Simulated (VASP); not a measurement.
# NaF: X-ray absorption at a core edge

NaF, Fm-3m (no. 225), 54 atoms in the cell. PBE, X-ray absorption, initial state without a core hole; PAW potentials F_GW, Na_sv_GW (PBE set).

Element with the hole: F; Shell: 1s; Excited electron: none; Cell repeated: 3 × 3 × 3.

## Input

INCAR:
```
GGA = PE ; PREC = Normal
ENCUT = 500 ; EDIFF = 1E-5
LREAL = Auto ; LASPH = True
ALGO = Normal ; NELM = 120
LWAVE = False ; LCHARG = False
ISMEAR = 0 ; SIGMA = 0.1
ICORELEVEL = 1 ; CLNT = 1
CLN = 1 ; CLL = 0
CLZ = 1 ; CH_LSPEC = True
CH_SIGMA = 0.3 ; CH_NEDOS = 2000
CH_AMPLIFICATION = 540.0 ; NBANDS = 570
```

KPOINTS:
```
k-points
0
Gamma
  2 2 2
```

POSCAR:
```
NaF
1.0
    0.0000000000      6.9600000000      6.9600000000
    6.9600000000      0.0000000000      6.9600000000
    6.9600000000      6.9600000000      0.0000000000
F F Na
1 26 27
Direct
    0.1666666667      0.1666666667      0.1666666667
    0.1666666667      0.1666666667      0.5000000000
    0.1666666667      0.1666666667      0.8333333333
    0.1666666667      0.5000000000      0.1666666667
    0.1666666667      0.5000000000      0.5000000000
    0.1666666667      0.5000000000      0.8333333333
    0.1666666667      0.8333333333      0.1666666667
    0.1666666667      0.8333333333      0.5000000000
    0.1666666667      0.8333333333      0.8333333333
    0.5000000000      0.1666666667      0.1666666667
    0.5000000000      0.1666666667      0.5000000000
    0.5000000000      0.1666666667      0.8333333333
    0.5000000000      0.5000000000      0.1666666667
    0.5000000000      0.5000000000      0.5000000000
    0.5000000000      0.5000000000      0.8333333333
    0.5000000000      0.8333333333      0.1666666667
    0.5000000000      0.8333333333      0.5000000000
    0.5000000000      0.8333333333      0.8333333333
    0.8333333333      0.1666666667      0.1666666667
    0.8333333333      0.1666666667      0.5000000000
    0.8333333333      0.1666666667      0.8333333333
    0.8333333333      0.5000000000      0.1666666667
    0.8333333333      0.5000000000      0.5000000000
    0.8333333333      0.5000000000      0.8333333333
    0.8333333333      0.8333333333      0.1666666667
    0.8333333333      0.8333333333      0.5000000000
    0.8333333333      0.8333333333      0.8333333333
    0.0000000000      0.0000000000      0.0000000000
    0.0000000000      0.0000000000      0.3333333333
    0.0000000000      0.0000000000      0.6666666667
    0.0000000000      0.3333333333      0.0000000000
    0.0000000000      0.3333333333      0.3333333333
    0.0000000000      0.3333333333      0.6666666667
    0.0000000000      0.6666666667      0.0000000000
    0.0000000000      0.6666666667      0.3333333333
    0.0000000000      0.6666666667      0.6666666667
    0.3333333333      0.0000000000      0.0000000000
    0.3333333333      0.0000000000      0.3333333333
    0.3333333333      0.0000000000      0.6666666667
    0.3333333333      0.3333333333      0.0000000000
    0.3333333333      0.3333333333      0.3333333333
    0.3333333333      0.3333333333      0.6666666667
    0.3333333333      0.6666666667      0.0000000000
    0.3333333333      0.6666666667      0.3333333333
    0.3333333333      0.6666666667      0.6666666667
    0.6666666667      0.0000000000      0.0000000000
    0.6666666667      0.0000000000      0.3333333333
    0.6666666667      0.0000000000      0.6666666667
    0.6666666667      0.3333333333      0.0000000000
    0.6666666667      0.3333333333      0.3333333333
    0.6666666667      0.3333333333      0.6666666667
    0.6666666667      0.6666666667      0.0000000000
    0.6666666667      0.6666666667      0.3333333333
    0.6666666667      0.6666666667      0.6666666667
```

Commands:
```
cat potpaw_PBE.64/F_GW/POTCAR potpaw_PBE.64/F_GW/POTCAR potpaw_PBE.64/Na_sv_GW/POTCAR > POTCAR
mpirun -np 4 vasp_std > vasp.out
```

## Result

- Onset on the program's own scale (eV): 673.3
- Main peak above the onset (eV): 1.3

Peaks of the broadened spectrum:

| Above the onset (eV) | Height relative to the largest peak |
|---|---|
| 1.3 | 1.00 |
| 7.9 | 0.65 |
| 11.1 | 0.26 |
| 16.7 | 0.70 |

Spectrum, largest value 1:

| Energy from the onset (eV) | Intensity |
|---|---|
| -3 | 0.17 |
| -2 | 0.23 |
| -1 | 0.36 |
| 0 | 0.48 |
| 1 | 0.96 |
| 2 | 0.70 |
| 3 | 0.25 |
| 4 | 0.19 |
| 5 | 0.17 |
| 6 | 0.25 |
| 7 | 0.42 |
| 8 | 0.65 |
| 9 | 0.36 |
| 10 | 0.24 |
| 11 | 0.26 |
| 12 | 0.22 |
| 13 | 0.17 |
| 14 | 0.19 |
| 15 | 0.38 |
| 16 | 0.60 |
| 17 | 0.68 |
| 18 | 0.44 |
| 19 | 0.18 |
| 20 | 0.20 |

The onset is where the spectrum, broadened by 0.6 eV, first reaches half the height of its first peak; its absolute energy rests on the level of a frozen core, so only differences between like runs count.

VASP 6.6.1 took 300 s on 4 cores (AMD EPYC 9R45 (Zen 5)), a shared host.
